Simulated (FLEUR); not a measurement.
# CuI (Marshite) (F-43m) in FLEUR: a series of runs, part 2 of 2

FLEUR MaX-R8.1 (later development tree). The steps go on from the part before.

### Step 3. Equation of state, r2SCAN, 26.19 Å³/atom (volume scaled by 0.94)

Changes to inp.xml since step 2:

```diff
@@ -6,3 +6,3 @@
    <calculationSetup>
-      <cutoffs Kmax="4.39" Gmax="13.6" GmaxXC="13.6" numbands="0"/>
+      <cutoffs Kmax="4.54" Gmax="14.1" GmaxXC="14.1" numbands="0"/>
       <scfLoop itmax="60" minDistance="0.00001" maxIterBroyd="15" imix="Anderson" alpha="0.05" precondParam="0.0" spinf="2.0" sdNocoIR="T"/>
@@ -27,3 +27,3 @@
       <xi:include xmlns:xi="http://www.w3.org/2001/XInclude" href="sym.xml"> </xi:include>
-      <bulkLattice scale="1.0">
+      <bulkLattice scale="0.9795861087">
          <bravaisMatrix>
@@ -37,3 +37,3 @@
       <species name="Iodine (I)" element="I" atomicNumber="53">
-         <mtSphere radius="2.36" gridPoints="781" logIncrement="0.017"/>
+         <mtSphere radius="2.29" gridPoints="781" logIncrement="0.017"/>
          <atomicCutoffs lmax="9" lnonsphr="7"/>
@@ -54,3 +54,3 @@
       <species name="Copper (Cu)" element="Cu" atomicNumber="29">
-         <mtSphere radius="2.23" gridPoints="737" logIncrement="0.017"/>
+         <mtSphere radius="2.16" gridPoints="737" logIncrement="0.017"/>
          <atomicCutoffs lmax="9" lnonsphr="7"/>
```

Potentials or basis: all-electron, FLAPW.

The run is started by

```sh
inpgen -f crystal.txt -profile fastHighL
# inp.xml edited to the form shown
fleur_MPI
```

It took 2 min on 1 thread of Intel Xeon Platinum 8488C (Sapphire Rapids), shared host; peak memory 0.09 GiB.

Results (log left out):

| Item | Value |
| --- | --- |
| Free energy | -238757.9010 eV |
| Band gap on the k mesh | 1.79 eV, direct |
| Valence electrons inside the program's atomic spheres | I 19.94; Cu 17.74 (radii I 2.29, Cu 2.16 bohr) |

Caveat: the meta-GGA is that of a development version, with a GGA for the radial functions and cores and without core tails; spin-orbit coupling is left out, which moves the levels of the heavy elements.

### Step 4. Equation of state, r2SCAN, 26.75 Å³/atom (volume scaled by 0.96)

Changes to inp.xml since step 3:

```diff
@@ -27,3 +27,3 @@
       <xi:include xmlns:xi="http://www.w3.org/2001/XInclude" href="sym.xml"> </xi:include>
-      <bulkLattice scale="0.9795861087">
+      <bulkLattice scale="0.9864848297">
          <bravaisMatrix>
```

The run is started by

```sh
inpgen -f crystal.txt -profile fastHighL
# inp.xml edited to the form shown
fleur_MPI
```

It took 2.2 min on 1 thread of Intel Xeon Platinum 8488C (Sapphire Rapids), shared host; peak memory 0.09 GiB.

Results (log left out):

* Free energy: -238757.9112 eV
* Band gap on the k mesh: 1.72 eV, direct
* Valence electrons inside the program's atomic spheres: I 19.93; Cu 17.72 (radii I 2.29, Cu 2.16 bohr)

Caveat: the meta-GGA is that of a development version, with a GGA for the radial functions and cores and without core tails; spin-orbit coupling is left out, which moves the levels of the heavy elements.

### Step 5. Equation of state, r2SCAN, 27.86 Å³/atom

Changes to inp.xml since step 4:

```diff
@@ -27,3 +27,3 @@
       <xi:include xmlns:xi="http://www.w3.org/2001/XInclude" href="sym.xml"> </xi:include>
-      <bulkLattice scale="0.9864848297">
+      <bulkLattice scale="1.0000000000">
          <bravaisMatrix>
```

The run is started by

```sh
inpgen -f crystal.txt -profile fastHighL
# inp.xml edited to the form shown
fleur_MPI
```

It took 2.4 min on 1 thread of Intel Xeon Platinum 8488C (Sapphire Rapids), shared host; peak memory 0.09 GiB.

The run converged. Its results:

* Free energy: -238757.9116 eV
* Band gap on the k mesh: 1.60 eV, direct
* Valence electrons inside the program's atomic spheres: I 19.92; Cu 17.70 (radii I 2.29, Cu 2.16 bohr)

Caveat: the meta-GGA is that of a development version, with a GGA for the radial functions and cores and without core tails; spin-orbit coupling is left out, which moves the levels of the heavy elements.

### Step 6. Equation of state, r2SCAN, 28.97 Å³/atom (volume scaled by 1.04)

Changes to inp.xml since step 5:

```diff
@@ -27,3 +27,3 @@
       <xi:include xmlns:xi="http://www.w3.org/2001/XInclude" href="sym.xml"> </xi:include>
-      <bulkLattice scale="1.0000000000">
+      <bulkLattice scale="1.0131594038">
          <bravaisMatrix>
```

Potentials or basis: all-electron, FLAPW.

The run is started by

```sh
inpgen -f crystal.txt -profile fastHighL
# inp.xml edited to the form shown
fleur_MPI
```

It took 2.9 min on 1 thread of Intel Xeon Platinum 8488C (Sapphire Rapids), shared host; peak memory 0.09 GiB.

The run converged. Its results:

| Property | Result |
| --- | --- |
| Free energy | -238757.8904 eV |
| Band gap on the k mesh | 1.49 eV, direct |
| Valence electrons inside the program's atomic spheres | I 19.91; Cu 17.67 (radii I 2.29, Cu 2.16 bohr) |

Caveat: the meta-GGA is that of a development version, with a GGA for the radial functions and cores and without core tails; spin-orbit coupling is left out, which moves the levels of the heavy elements.

### Step 7. Equation of state, r2SCAN, 29.53 Å³/atom (volume scaled by 1.06)

Changes to inp.xml since step 6:

```diff
@@ -27,3 +27,3 @@
       <xi:include xmlns:xi="http://www.w3.org/2001/XInclude" href="sym.xml"> </xi:include>
-      <bulkLattice scale="1.0131594038">
+      <bulkLattice scale="1.0196128224">
          <bravaisMatrix>
```

The run is started by

```sh
inpgen -f crystal.txt -profile fastHighL
# inp.xml edited to the form shown
fleur_MPI
```

It took 2.7 min on 1 thread of Intel Xeon Platinum 8488C (Sapphire Rapids), shared host; peak memory 0.09 GiB.

The run converged. Its results:

```yaml
Free_energy: -238757.8734 eV
Band_gap_on_the_k_mesh: 1.44 eV, direct
Valence_electrons_inside_the_program's_atomic_spheres: I 19.90; Cu 17.66 (radii I 2.29, Cu 2.16 bohr)
```

Caveat: the meta-GGA is that of a development version, with a GGA for the radial functions and cores and without core tails; spin-orbit coupling is left out, which moves the levels of the heavy elements.

### Step 8. Equation of state, r2SCAN

This step only gathers the single runs of the series.

What came out:

| Property | Result |
| --- | --- |
| Equilibrium volume | 27.31 Å³/atom |
| Bulk modulus | 43 GPa |

Energy against volume, from the lowest point:
| volume (Å³/atom) | energy (meV/atom) |
| --- | --- |
| 26.188 | 5.31 |
| 26.745 | 0.21 |
| 27.859 | 0.00 |
| 28.974 | 10.61 |
| 29.531 | 19.13 |

Caveat: the meta-GGA is that of a development version, with a GGA for the radial functions and cores and without core tails; the run has no spin polarisation. The run has no spin-orbit coupling, so splittings on I are missing.

### Step 9. Equation of state, BLYP, 27.86 Å³/atom

Changes to inp.xml since step 7:

```diff
@@ -8,6 +8,5 @@
       <scfLoop itmax="60" minDistance="0.00001" maxIterBroyd="15" imix="Anderson" alpha="0.05" precondParam="0.0" spinf="2.0" sdNocoIR="T"/>
-      <coreElectrons ctail="F" frcor="F" kcrel="0" coretail_lmax="0"/>
+      <coreElectrons ctail="T" frcor="F" kcrel="0" coretail_lmax="0"/>
       <xcFunctional name="LibXC" relativisticCorrections="F">
-         <LibXCName exchange="mgga_x_r2scan" correlation="mgga_c_r2scan"/>
-         <AuxGGA exchange="117" correlation="130"/>
+         <LibXCName exchange="gga_x_b88" correlation="gga_c_lyp"/>
       </xcFunctional>
@@ -27,3 +26,3 @@
       <xi:include xmlns:xi="http://www.w3.org/2001/XInclude" href="sym.xml"> </xi:include>
-      <bulkLattice scale="1.0196128224">
+      <bulkLattice scale="1.0000000000">
          <bravaisMatrix>
```

Potentials or basis: all-electron, FLAPW.

The run is started by

```sh
inpgen -f crystal.txt -profile fastHighL
# inp.xml edited to the form shown
fleur_MPI
```

It took 2.3 min on 1 thread of Arm Neoverse V2, shared host; peak memory 0.07 GiB.

The run converged. Its results:

- Free energy: -238780.5112 eV
- Band gap on the k mesh: 1.14 eV, direct
- Valence electrons inside the program's atomic spheres: I 19.94; Cu 17.70 (radii I 2.29, Cu 2.16 bohr)

Caveat: spin-orbit coupling is left out, which moves the levels of the heavy elements.
